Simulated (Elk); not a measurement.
**GaIr with the speed of light scaled**

```
Ga Ir
1.0
     3.00400    0.00000    0.00000
     0.00000    3.00400    0.00000
     0.00000    0.00000    3.00400
Ga Ir
1 1
Direct
  0.00000 0.00000 0.00000
  0.50000 0.50000 0.50000
```

The cell is entry 1523837 of the Crystallography Open Database, unrelaxed.

Computed with Elk 11.2.3 (with local patches); functional PBE, scalar-relativistic. Settings: a Γ-centred 10×10×10 k mesh, Fermi–Dirac smearing of 0.054 eV, R·Kmax = 7.5, lmax = 8, sphere radii Ga 2.15, Ir 2.51 bohr, no spin polarisation. Methods: all-electron APW+lo with Dirac cores.

Spin–orbit coupling is left out of the bands (the Dirac cores keep it), which matters for the heavy atoms. Elk's basis wasn't converged run by run.

The speed of light is multiplied by the factor in the first column at a fixed cell: 100 is the non-relativistic limit, and factors under 1 make relativity stronger than in nature. Core levels are depths below the Fermi level (valence top where gapped); d and s states are counted within 12 eV under the Fermi level.

```
c/c0  N(EF), interpolated DOS (states/eV/atom)  Ir 5s (eV)  Ir 4p splitting (eV)  centre of filled d (eV)  filled s in the sphere (e)  sphere electrons − Z, Ir
   1                                      0.34        92.6                 84.31                    -3.73                        0.41                    -1.368
 1.3                                      0.30           ?                 44.74                    -3.77                        0.35                    -1.328
   3                                      0.27        73.8                  7.48                    -3.85                        0.29                    -1.273
 100                                      0.27        71.9                  0.01                    -3.87                        0.28                    -1.259
```

Question: Give the missing entry: row "1.3", column "Ir 5s (eV)".

Answer: 83.0.

Question: One more run gave N(EF), interpolated DOS (states/eV/atom) = 0.27, Ir 5s (eV) = 72.6, Ir 4p splitting (eV) = 2.65, centre of filled d (eV) = -3.86, filled s in the sphere (e) = 0.29, sphere electrons − Z, Ir = -1.264. By which factor was the speed of light scaled?

Answer: 5. The s level of the table deepens steadily as c falls, which places it among the rows.

Question: How does the Ir 4p splitting scale with c?

Answer: From c/c0 = 1 to 3 it falls from 84.31 to 7.48 eV, a power of c^-2.20. First-order theory gives c^−2; the excess comes from higher orders in (Z/c)², which pull the p1/2 state in.

Run times: 5 timed runs behind this (inputs of 2 atoms) took 32 to 33 s of wall time each (median 32 s), on one thread of Arm Neoverse V1. Launch command: `OMP_NUM_THREADS=1 elk`. The hosts were shared, so the times are rough.
